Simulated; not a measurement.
The following input was run with an electronic-structure code.

```yaml
crystal:
  lattice:
    - [5.6574267962, 0.0, 0.0]
    - [-2.8287133981, 4.8994753256, 0.0]
    - [0.0, 0.0, 25.586987045]
  atoms:
    - { symbol: Si, position: [0.4620794158, 0.0071644679, 0.6340030703] }
    - { symbol: F, position: [0.6397811316, 0.2625049979, 0.5886071933] }
    - { symbol: F, position: [0.1986782126, -0.1564262713, 0.5898319189] }
    - { symbol: F, position: [0.345398118, 0.1494847249, 0.672523792] }
    - { symbol: F, position: [0.1744838587, -0.6721388873, 0.5763461058] }
basis:
  ecutwfc: 420
kpoints:
  mp_grid: { grid: [3, 3, 1] }
hamiltonian:
  xc: pbe
  dispersion: d3bj
scf:
  occupations: { method: gaussian, width: 0.05 }
output:
  forces: true
  eigenvalues: true
  write_density: true
  volumetric_format: npy
efield:
  axis: 3
  dipole_correction: true
  ramp_width: 0.04
```

Command:
```bash
dft run input.yaml --threads 2 --pin off --max-ram 5120MiB --backend cpu --events-out ev --progress --plain --runs-dir out
```

Method: DFT PBE+D3(BJ), scalar-relativistic, plane waves, PAW.

Part of what the program printed, abridged:

```
Pseudopotentials: kind: paw
Pseudopotential: Si, paw, valence charge 4, recommended cutoff 420 eV (normal)
Pseudopotential: F, paw, valence charge 7, recommended cutoff 420 eV (normal)
Functional definition: PBE
Crystal: 5 atoms, lattice volume = 709.231 Å³
Basis set: ecut = 420 eV, 13897 PW (Γ), exchange–correlation on 80×80×360 points (8 copies of the dense FFT grid, shifted against one another)
Bands: 21, of which v1, the nominal top of the filled ones, is band 16 counted from 1 (15 counted from 0)
Symmetry: 1 space group operations
Space group: P1 (ITA 1), of the structure as read, at distance tolerance 8.9e-5 Å
k-points: 5 of 9 (time reversal used)
Initial density: superposition of atomic densities (neutral atoms: chi_scale 0, normalization atom), corrected by the library's trained network
Initial wavefunctions: pseudopotential atomic-orbital guess
Functional: x = pbe(κ = 0.804, μ = 0.21951497), c = pbe(β = 0.06672455)
SCF iter   1: F=—  HF=-3865.889998 eV  |F-HF|=—  |Δ(HF+E_count)|=         —  Δρ=1.58e-2  dr2=1.56e0  ethr=1.77e-3  p=0.571 e·Å  D=1.46e-1 V/Å  ΔV_dip=-3.73 eV  dr2_dipole=5.06e-2  V_vac-E_F(+/−)=6.25/9.97 eV  ⟨swp⟩=8.0  Hψ=683  notcnv=0
efield: sawtooth ramp at fractional position 0.1044 (placed from the atoms, in the widest stretch of the axis that holds none; the zero of the levels goes with the place), width 0.0400; the density the first Hamiltonian is built on has a dipole p = 0.571 e·Å; the dipole correction subtracts the counter field D = 1.46e-1 V/Å, which shifts the + side's vacuum level by -3.73 eV against the − side's; the planar-averaged density in the ramp window peaks in size at 7.0e-7 e/Å³
SCF iter   2: F=—  HF=-3866.096707 eV  |F-HF|=—  |Δ(HF+E_count)|=   2.07e-1  Δρ=5.11e-2  dr2=1.41e1  ethr=1.77e-3  p=0.542 e·Å  D=1.38e-1 V/Å  ΔV_dip=-3.54 eV  dr2_dipole=3.30e-1  V_vac-E_F(+/−)=6.18/9.72 eV  ⟨swp⟩=2.2  Hψ=236  notcnv=0  recentre
SCF iter   3: F=—  HF=-3865.852631 eV  |F-HF|=—  |Δ(HF+E_count)|=   2.44e-1  Δρ=5.40e-3  dr2=1.00e-1  ethr=1.77e-3  p=0.565 e·Å  D=1.44e-1 V/Å  ΔV_dip=-3.69 eV  dr2_dipole=3.73e-3  V_vac-E_F(+/−)=6.32/10.00 eV  ⟨swp⟩=2.0  Hψ=125  notcnv=0
SCF iter   4: F=—  HF=-3865.850854 eV  |F-HF|=—  |Δ(HF+E_count)|=   1.78e-3  Δρ=3.95e-3  dr2=7.31e-2  ethr=3.13e-4  p=0.557 e·Å  D=1.42e-1 V/Å  ΔV_dip=-3.63 eV  dr2_dipole=3.62e-3  V_vac-E_F(+/−)=6.31/9.95 eV  ⟨swp⟩=2.0  Hψ=162  notcnv=0
SCF iter   5: F=—  HF=-3865.849495 eV  |F-HF|=—  |Δ(HF+E_count)|=   1.36e-3  Δρ=2.19e-3  dr2=3.78e-2  ethr=2.29e-4  p=0.552 e·Å  D=1.41e-1 V/Å  ΔV_dip=-3.60 eV  dr2_dipole=2.28e-3  V_vac-E_F(+/−)=6.32/9.92 eV  ⟨swp⟩=2.0  Hψ=120  notcnv=0
SCF iter   6: F=—  HF=-3865.848980 eV  |F-HF|=—  |Δ(HF+E_count)|=   5.15e-4  Δρ=1.49e-3  dr2=7.62e-3  ethr=1.18e-4  p=0.539 e·Å  D=1.37e-1 V/Å  ΔV_dip=-3.52 eV  dr2_dipole=5.57e-5  V_vac-E_F(+/−)=6.34/9.86 eV  ⟨swp⟩=2.0  Hψ=125  notcnv=0
SCF iter   7: F=—  HF=-3865.848892 eV  |F-HF|=—  |Δ(HF+E_count)|=   8.82e-5  Δρ=9.86e-4  dr2=7.04e-3  ethr=2.38e-5  p=0.533 e·Å  D=1.36e-1 V/Å  ΔV_dip=-3.48 eV  dr2_dipole=2.00e-6  V_vac-E_F(+/−)=6.35/9.83 eV  ⟨swp⟩=2.0  Hψ=117  notcnv=0
SCF iter   8: F=—  HF=-3865.850640 eV  |F-HF|=—  |Δ(HF+E_count)|=   1.75e-3  Δρ=1.21e-3  dr2=2.40e-3  ethr=2.20e-5  p=0.522 e·Å  D=1.33e-1 V/Å  ΔV_dip=-3.41 eV  dr2_dipole=8.01e-6  V_vac-E_F(+/−)=6.37/9.78 eV  ⟨swp⟩=2.0  Hψ=125  notcnv=0
SCF iter   9: F=—  HF=-3865.850588 eV  |F-HF|=—  |Δ(HF+E_count)|=   5.17e-5  Δρ=5.24e-4  dr2=9.54e-4  ethr=7.50e-6  p=0.521 e·Å  D=1.33e-1 V/Å  ΔV_dip=-3.40 eV  dr2_dipole=1.25e-5  V_vac-E_F(+/−)=6.37/9.77 eV  ⟨swp⟩=1.0  Hψ=105  notcnv=0
SCF iter  10: F=—  HF=-3865.851202 eV  |F-HF|=—  |Δ(HF+E_count)|=   6.13e-4  Δρ=4.14e-4  dr2=4.95e-4  ethr=2.98e-6  p=0.520 e·Å  D=1.33e-1 V/Å  ΔV_dip=-3.39 eV  dr2_dipole=3.94e-6  V_vac-E_F(+/−)=6.38/9.78 eV  ⟨swp⟩=2.0  Hψ=122  notcnv=0
SCF iter  11: F=—  HF=-3865.851201 eV  |F-HF|=—  |Δ(HF+E_count)|=   1.10e-6  Δρ=1.31e-4  dr2=6.02e-5  ethr=1.55e-6  p=0.520 e·Å  D=1.33e-1 V/Å  ΔV_dip=-3.39 eV  dr2_dipole=1.26e-6  V_vac-E_F(+/−)=6.39/9.78 eV  ⟨swp⟩=2.0  Hψ=117  notcnv=0
SCF iter  12: F=—  HF=-3865.851242 eV  |F-HF|=—  |Δ(HF+E_count)|=   4.09e-5  Δρ=1.38e-4  dr2=6.20e-5  ethr=1.88e-7  p=0.520 e·Å  D=1.33e-1 V/Å  ΔV_dip=-3.39 eV  dr2_dipole=1.65e-6  V_vac-E_F(+/−)=6.39/9.78 eV  ⟨swp⟩=1.4  Hψ=107  notcnv=0
SCF iter  13: F=—  HF=-3865.851232 eV  |F-HF|=—  |Δ(HF+E_count)|=   9.58e-6  Δρ=4.79e-5  dr2=1.96e-5  ethr=1.88e-7  p=0.520 e·Å  D=1.33e-1 V/Å  ΔV_dip=-3.39 eV  dr2_dipole=4.52e-7  V_vac-E_F(+/−)=6.39/9.79 eV  ⟨swp⟩=1.0  Hψ=113  notcnv=0
SCF iter  14: F=—  HF=-3865.851250 eV  |F-HF|=—  |Δ(HF+E_count)|=   1.77e-5  Δρ=2.93e-5  dr2=8.87e-6  ethr=6.13e-8  p=0.520 e·Å  D=1.33e-1 V/Å  ΔV_dip=-3.40 eV  dr2_dipole=2.85e-7  V_vac-E_F(+/−)=6.39/9.79 eV  ⟨swp⟩=2.0  Hψ=110  notcnv=0
SCF iter  15: F=—  HF=-3865.851265 eV  |F-HF|=—  |Δ(HF+E_count)|=   1.49e-5  Δρ=5.09e-5  dr2=5.03e-6  ethr=2.77e-8  p=0.520 e·Å  D=1.33e-1 V/Å  ΔV_dip=-3.40 eV  dr2_dipole=2.90e-10  V_vac-E_F(+/−)=6.39/9.79 eV  ⟨swp⟩=1.0  Hψ=105  notcnv=0
SCF iter  16: F=—  HF=-3865.851263 eV  |F-HF|=—  |Δ(HF+E_count)|=   1.29e-6  Δρ=3.12e-5  dr2=2.37e-6  ethr=1.57e-8  p=0.520 e·Å  D=1.33e-1 V/Å  ΔV_dip=-3.40 eV  dr2_dipole=1.80e-8  V_vac-E_F(+/−)=6.39/9.79 eV  ⟨swp⟩=1.0  Hψ=105  notcnv=0
SCF iter  17: F=—  HF=-3865.851267 eV  |F-HF|=—  |Δ(HF+E_count)|=   3.65e-6  Δρ=9.34e-6  dr2=2.54e-7  ethr=7.41e-9  p=0.520 e·Å  D=1.33e-1 V/Å  ΔV_dip=-3.40 eV  dr2_dipole=1.64e-9  V_vac-E_F(+/−)=6.39/9.79 eV  ⟨swp⟩=1.0  Hψ=105  notcnv=0
SCF iter  18: F=-3865.851268 eV  HF=-3865.851268 eV  |F-HF|=2.58e-7  |Δ(HF+E_count)|=   1.05e-6  Δρ=6.53e-6  dr2=6.85e-8  ethr=3.13e-10  p=0.520 e·Å  D=1.33e-1 V/Å  ΔV_dip=-3.40 eV  dr2_dipole=5.59e-12  V_vac-E_F(+/−)=6.39/9.79 eV  ⟨swp⟩=8.2  Hψ=463  notcnv=0
SCF 1 converged in 18 iterations: F = -3865.851268 eV  dr2 = 6.85e-8
SCF converged after 18 iterations
Free energy (F): -3865.851268 eV
Harris-Foulkes:  -3865.851268 eV  (|F-HF|=2.58e-7)
Internal energy: -3865.838944 eV  (E = F + TS)
E sigma→0 (E₀):  -3865.845106 eV
Entropy (-TS):   -0.012324 eV (-2.465 meV/atom)
Fermi energy:    -7.224103 eV
Dipole field:    D = 0.132780 V/Å  (p = 0.520424 e·Å, saw-weighted, corrected)
Work function:   Φ+ = 6.3924 eV   Φ− = 9.7898 eV
Levels:          The Fermi level and band energies are counted from a zero that moves with the ramp; work functions are not
--- Per-component energies (eV) ---
  E_band       = -473.267460
  E_kinetic    = 854.079721
  E_local      = -14119.379494  (includes V_loc(G=0)·N_el)
  E_nonlocal   = 316.065674
  E_hartree    = 6592.003840
  E_xc         = -367.690251
  E_vxc        = -446.838845  (∫ρ·V_xc dr)
  E_paw        = -1311.477841  (= ΣΔE_a)
  E_vpaw       = -262.820222  (= ΣTr[D̂ρ^β])
  E_aug_tail   = 0.008143  (compensation charges beyond the density's cutoff)
  E_efield     = 0.034551  (sawtooth field / dipole correction)
  E_vefield    = 1.614058  (∫n·V_field dr)
  E_ewald      = 4170.650393
  E_disp       = -0.133680  (pairwise vdW)
  E_smearing   = -0.012324  (= −TS)
--- Forces (eV/Å), atoms counted from 1 ---
  atom   1  Si    -3.29081192     1.98858935    -6.28116974
  atom   2  F      0.49277584    -1.85852766     2.65885880
  atom   3  F      1.83015050     0.38698930     2.60470351
  atom   4  F      0.78633396    -0.49699507     0.62943637
  atom   5  F      0.18156095    -0.02009548     0.38817362
--- Band table (eV; the first three rows and the last of 5) ---
  k-point 0: bands = ["-31.0642", "-29.1558", "-28.6226", "-26.0821", "-14.5048", "-12.3403", "-11.9759", "-11.7692", "-10.7865", "-10.3147", "-9.7619", "-9.3106", "-8.7369", "-7.5840", "-7.2909", "-7.2679", "-7.1985", "-1.5460", "-1.2491", "-0.5913", "-0.0859"]
  k-point 1: bands = ["-31.0638", "-29.1417", "-28.6385", "-26.0842", "-14.4977", "-12.2789", "-11.9974", "-11.7707", "-10.8335", "-10.1799", "-9.7236", "-9.3195", "-8.9224", "-7.5763", "-7.3632", "-7.2670", "-7.1549", "-1.7312", "-0.9594", "-0.0438", "0.3962"]
  k-point 2: bands = ["-31.0638", "-29.1417", "-28.6386", "-26.0839", "-14.4961", "-12.2811", "-11.9987", "-11.7715", "-10.8326", "-10.1813", "-9.7335", "-9.3137", "-8.9215", "-7.5766", "-7.3242", "-7.2900", "-7.1648", "-1.7514", "-0.9416", "-0.0337", "0.4139"]
  k-point 4: bands = ["-31.0639", "-29.1536", "-28.6230", "-26.0866", "-14.5184", "-12.3369", "-11.9833", "-11.7837", "-10.7753", "-10.2502", "-9.7398", "-9.2572", "-8.7292", "-7.5921", "-7.3806", "-7.3298", "-7.1545", "-1.2456", "-1.1440", "-0.1980", "0.1942"]
```

The calculation finished and met its thresholds.

Time: 10 s on 2 threads of Arm Neoverse N1, on a shared host, peak memory 0.63 GiB.